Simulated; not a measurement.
NMR crystallography of Li3BN2 with an N vacancy: given against relaxed positions

Start: a supercell of Li3BN2 (space group P4_2/mnm) built from a COD entry, with all atoms left at the host's positions.

```cif
data_structure
_symmetry_space_group_name_H-M 'P 1'
_symmetry_Int_Tables_number 1
_cell_length_a 7.0158
_cell_length_b 7.0158
_cell_length_c 6.5669
_cell_angle_alpha 62.095
_cell_angle_beta 62.095
_cell_angle_gamma 55.810
_cell_volume 226.80
loop_
_atom_site_label
_atom_site_type_symbol
_atom_site_fract_x
_atom_site_fract_y
_atom_site_fract_z
_atom_site_occupancy
Li1 Li 0.25000 0.25000 0.75000 1
Li2 Li 0.75000 0.75000 0.25000 1
Li3 Li 0.00000 0.00000 0.50000 1
Li4 Li 0.50000 0.50000 0.00000 1
Li5 Li 0.37500 0.87500 0.12500 1
Li6 Li 0.87500 0.37500 0.62500 1
Li7 Li 0.62500 0.12500 0.87500 1
Li8 Li 0.12500 0.62500 0.37500 1
Li9 Li 0.87500 0.37500 0.12500 1
Li10 Li 0.37500 0.87500 0.62500 1
Li11 Li 0.12500 0.62500 0.87500 1
Li12 Li 0.62500 0.12500 0.37500 1
B13 B 0.00000 0.00000 0.00000 1
B14 B 0.50000 0.50000 0.50000 1
B15 B 0.25000 0.25000 0.25000 1
B16 B 0.75000 0.75000 0.75000 1
N17 N 0.50000 0.50000 0.70380 1
N18 N 0.45380 0.04620 0.25000 1
N19 N 0.95380 0.54620 0.75000 1
N20 N 0.00000 0.00000 0.79620 1
N21 N 0.50000 0.50000 0.29620 1
N22 N 0.04620 0.45380 0.25000 1
N23 N 0.54620 0.95380 0.75000 1
```

Sites (sets of like atoms) are named by element and the number of their first atom in this list.

All values are calculated (DFT, PBE, plane waves and PAW, scalar-relativistic, 420 eV cutoff, Γ-centred 3×3×3 k-points, Fermi–Dirac smearing 0.01 eV, cell charge +3), not measured.

The largest force at the start is 2.1 eV/Å. Relaxing the ions at fixed cell moves them by 0.210 Å at most (atom 8, Li) and 0.127 Å rms. End positions:

```
CELL_PARAMETERS angstrom
0.00000 4.64350 5.25920
4.64350 0.00000 5.25920
4.64350 4.64350 0.00000
ATOMIC_POSITIONS crystal
Li 0.25959 0.25959 0.75825
Li 0.74041 0.74041 0.27743
Li 0.00000 0.00000 0.51099
Li 0.50000 0.50000 0.99065
Li 0.40997 0.85590 0.10574
Li 0.87547 0.37166 0.63638
Li 0.62834 0.12453 0.88351
Li 0.14410 0.59003 0.37161
Li 0.85590 0.40997 0.10574
Li 0.37166 0.87547 0.63638
Li 0.12453 0.62834 0.88351
Li 0.59003 0.14410 0.37161
B 0.00000 0.00000 0.01292
B 0.50000 0.50000 0.49237
B 0.24084 0.24084 0.25100
B 0.75916 0.75916 0.73267
N 0.50000 0.50000 0.69748
N 0.44402 0.03352 0.25535
N 0.96648 0.55598 0.73289
N 0.00000 0.00000 0.81539
N 0.50000 0.50000 0.28608
N 0.03352 0.44402 0.25535
N 0.55598 0.96648 0.73289
```

| site | atom | moved (Å) | first shell before | first shell after | V_zz before (10²¹ V/m²) | η before |
| --- | --- | --- | --- | --- | --- | --- |
| Li3 | 3 | 0.072 | 1 N at 1.95 Å | 1 N at 2.00 Å | -0.28 | 0.44 |
| Li5 | 5 | 0.210 | 3 N at 2.13 Å | 3 N at 2.05–2.10 Å | 0.18 | 0.16 |
| Li6 | 6 | 0.068 | 4 N at 2.13 Å | 4 N at 2.12–2.14 Å | 0.047 | 0.79 |
| B13 | 13 | 0.085 | 1 N at 1.34 Å | 1 N at 1.30 Å | -3.45 | 0.05 |
| B14 | 14 | 0.050 | 2 N at 1.34 Å, angle 180° | 2 N at 1.35 Å, angle 180° | -3.47 | 0.03 |
| B15 | 15 | 0.110 | 2 N at 1.34 Å, angle 180° | 2 N at 1.35 Å, angle 178° | -3.43 | 0.04 |
| N17 | 17 | 0.041 | 1 B at 1.34 Å, 5 Li at 1.95–2.13 Å | 1 B at 1.35 Å, 5 Li at 1.93–2.14 Å | 4.23 | 0.48 |
| N18 | 18 | 0.125 | 1 B at 1.34 Å, 5 Li at 1.95–2.13 Å | 1 B at 1.35 Å, 5 Li at 1.94–2.14 Å | -3.46 | 0.09 |
| N20 | 20 | 0.126 | 1 B at 1.34 Å, 5 Li at 1.95–2.13 Å | 1 B at 1.30 Å, 5 Li at 2.00–2.12 Å | -5.05 | 0.04 |
| N21 | 21 | 0.066 | 1 B at 1.34 Å, 5 Li at 1.95–2.13 Å | 1 B at 1.35 Å, 5 Li at 1.94–2.05 Å | -3.02 | 0.68 |

**Question.** What are V_zz and η after the relaxation?

**Answer.** 

| site | atom | V_zz after | η after | change of V_zz |
| --- | --- | --- | --- | --- |
| Li3 | 3 | -0.22 | 0.47 | +0.06 |
| Li5 | 5 | 0.24 | 0.42 | +0.06 |
| Li6 | 6 | 0.065 | 0.70 | +0.02 |
| B13 | 13 | -3.22 | 0.05 | +0.23 |
| B14 | 14 | -3.48 | 0.03 | -0.01 |
| B15 | 15 | -3.38 | 0.05 | +0.05 |
| N17 | 17 | -2.66 | 0.70 | – |
| N18 | 18 | -3.07 | 0.35 | +0.39 |
| N20 | 20 | -5.38 | 0.04 | -0.33 |
| N21 | 21 | 2.10 | 0.87 | – |

The largest change of V_zz along a kept axis is on N18, from -3.46 to -3.07. The whole tensor moves most on N21, by 2.67 along its most changed direction. In per cent, |V_zz| changes by -7 to 0 on B, -11 to +7 on N (all sites that start above 2, bar those whose gradient vanishes or changes sign or whose main axis turns by over 40°). Where |V_zz| stays above 0.1 and the axes keep their order, η moves most on N18, from 0.09 to 0.35. On N17, N21 the largest principal value lies along another axis in the second run, so the two V_zz can't be compared directly. The table leaves out 2 of the 12 sites, with |V_zz| up to 0.56; their tensors move by 0.04 at most along any direction. The statements above cover all sites. The host's own positions weren't relaxed first, so part of the change far from the defect can be the host's relaxation.

The run isn't spin-polarised, and a state with spin may lie lower. The defect repeats with the cell of 23 atoms, so it feels its images: sites between two images don't show the values beside a lone defect, and zeros or small values of η there can come from the images' arrangement. B, Li and N carry a gradient in the pure host already, so the values there aren't the defect's effect alone. A uniform background compensates the cell's charge. The defect cell has no gap above 0.1 eV on its mesh, so the values can hang on the smearing and the k-mesh. With these PAW files V_zz is typically within 2 to 3 % of all-electron values, but misses above 10 % occur on Li. The cell keeps the host's lattice, where the PBE pressure is 17 GPa (in a charged cell this depends on the convention for the mean potential).
Before: The neighbours have not yet relaxed around the defect (largest force 2.1 eV/Å), so a real crystal will differ.
After: The relaxation keeps the symmetry of the vacancy's site, so distortions that break it, Jahn–Teller ones too, aren't explored.

Timing: of two timed runs behind this (inputs of 23 atoms), the shorter needed 22 s of wall time and the longer 72 s, on one thread of Arm Neoverse V1. Launch command: `dft run input.yaml --threads 1 --pin off --max-ram 2560MiB --backend cpu --events-out ev --progress --plain --runs-dir out`. The machines were shared, and the program was a development build.
